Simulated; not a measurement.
# Si: a single-point run

The task is a single-point run on Si. The structure is shown as the input types it.

The COD entry's cell or inner coordinates are ideal or old and differ from later refinements, so a difference from it is no clean test against experiment.

Method: DFT, r2SCAN, PAW with the program's default frozen-core files, scalar-relativistic; levels and slopes on a fine mesh, independent-particle optical spectra.

**1. Starting point**

Symmetry: Fd-3m, No. 227, cubic system. Conventional cell: a = 5.444 Å, b = 5.444 Å, c = 5.444 Å, α = 90.00°, β = 90.00°, γ = 90.00°. Si (site symmetry -43m) is surrounded by 4 Si at 2.36 Å.

As a file:

```
CELL_PARAMETERS angstrom
0.00000 2.72209 2.72209
2.72209 0.00000 2.72209
2.72209 2.72209 0.00000
ATOMIC_POSITIONS crystal
Si 0.25000 0.25000 0.25000
Si 0.00000 0.00000 0.00000
```

**2. Input and run**

Contents of input.yaml:

```yaml
crystal:
  lattice:
    - [0.0, 2.72208525495, 2.72208525495]
    - [2.72208525495, 0.0, 2.72208525495]
    - [2.72208525495, 2.72208525495, 0.0]
  atoms:
    - { symbol: Si, position: [0.25, 0.25, 0.25] }
    - { symbol: Si, position: [0.0, 0.0, 0.0] }
kpoints:
  mp_grid: { grid: [8, 8, 8] }
scf:
  occupations: { method: fixed }
  max_iter: 75
hamiltonian:
  xc: r2scan
  pseudopotentials: { kind: paw }
output:
  forces: true
  stress: true
  eigenvalues: true
  eigenstates:
    nscf_kmesh: { grid: [12, 12, 12] }
    de_dk: true
    e_range: [-9, 10.77059452086]
  optics:
    e_range: [0, 25]
    de: 0.2
    sigma: 0.15
    bands: { spectra_wanted_up_to: 25 }
    nscf_kmesh: { grid: [12, 12, 12] }
checkpoint:
  write: ck
  write_wavefunctions: false
basis:
  ecutwfc: "400 K"
```

Command:

```sh
dft run input.yaml --threads 1 --pin off --max-ram 3072MiB --backend cpu --events-out ev --progress --plain --runs-dir out
```

Log:

```text
Error: inconsistent input (basis.ecutwfc, kpoints): the smallest per-k basis holds n_pw = 0 plane waves (k-point 1, counted from 0 among those solved) but the deck needs at least 5 band(s) per channel, and no run solves more bands than the smallest per-k basis has plane waves; raise basis.ecutwfc until the smallest per-k basis, which caps the automatic band count, holds at least 5 plane waves
```

Wall time 0.07 s (1 thread of Arm Neoverse V2, shared host); peak memory 0.074 GiB.

**3. Diagnosis**

Nothing was computed: the input was turned down at the start. Its message: «inconsistent input (basis.ecutwfc, kpoints): the smallest per-k basis holds n_pw = 0 plane waves (k-point 1, counted from 0 among those solved) but the deck needs at least 5 band(s) per channel ...»

In the input, basis.ecutwfc is 400 K. The unit is at fault. At this value the smallest basis holds 0 plane waves, fewer than the 5 bands to be solved.

Remedy: delete basis.ecutwfc (the default then holds).

**4. The mended run**

Other changes include scf.max_iter.

input.yaml: that of step 2 with these lines changed.

```diff
@@ -12,3 +12,2 @@
   occupations: { method: fixed }
-  max_iter: 75
 hamiltonian:
@@ -33,3 +32 @@
   write_wavefunctions: false
-basis:
-  ecutwfc: "400 K"
```

Command:

```sh
dft run input.yaml --threads 1 --pin off --max-ram 3072MiB --backend cpu --events-out ev --progress --plain --runs-dir out
```

The main lines of its log:

```text
[...]
Basis set: ecut = 500 eV, 965 PW (Γ), exchange–correlation on 120×120×120 points (64 copies of the dense FFT grid, shifted against one another)
[...]
k-points: 29 of 512
[...]
SCF iter   1: F=—  HF=-1278.114961 eV  |F-HF|=—  |Δ(HF+E_count)|=         —  Δρ=3.14e-3  dr2=3.05e-3  dr2_τ=1.22e-2  ethr=1.77e-3  ⟨swp⟩=4.1  Hψ=1682  notcnv=0  defer=45
preconditioner: auto → none  [insulator: Δε(μ)=0.779 eV  Ē_g=10.050 eV  n_scr=8 (ndim 8)  ℏωp=16.5 eV  f_vac=0.000  ε∞_Penn≈3.7]
SCF iter   2: F=—  HF=-1278.130108 eV  |F-HF|=—  |Δ(HF+E_count)|=   1.51e-2  Δρ=1.84e-3  dr2=9.21e-4  dr2_τ=4.74e-6  ethr=3.81e-5  ⟨swp⟩=2.0  Hψ=644  notcnv=0  defer=51
[...]
SCF iter   6: F=—  HF=-1278.130077 eV  |F-HF|=—  |Δ(HF+E_count)|=   1.66e-8  Δρ=1.09e-6  dr2=2.46e-10  dr2_τ=1.44e-12  ethr=2.49e-10  ⟨swp⟩=2.0  Hψ=348  notcnv=0  defer=7
SCF iter   7: F=-1278.130077 eV  HF=-1278.130077 eV  |F-HF|=2.05e-12  |Δ(HF+E_count)|=  1.86e-10  Δρ=1.51e-7  dr2=4.94e-12  dr2_τ=3.83e-14  ethr=1.00e-12  ⟨swp⟩=8.1  Hψ=1555  notcnv=0
[...]
SCF converged after 7 iterations
Free energy (F): -1278.130077 eV
[...]
E sigma→0 (E₀):  -1278.130077 eV
Fermi energy:    6.077560 eV
[...]
  P = ⅓ Tr σ = 0.0103 GPa (0.103 kbar)
[...]
```

Run time: 24 s. Hardware: 1 thread of Arm Neoverse V2, shared host; peak memory 0.59 GiB.

**5. Results**

| quantity | value |
| --- | --- |
| first try | refused |
| cause | wrong unit |
| second try | converged, 7 SCF cycles |
| energy (zero set by the potentials) | -1278.1301 eV |
| pressure | 0.01 GPa |
| gap on the mesh | 0.81 eV |
| largest force | 0.000 eV/Å |

In words: With the input mended the run converges in 7 SCF cycles.

These are semilocal Kohn-Sham gaps, which aren't the measured quantity. Such gaps usually fall short of the measured ones.
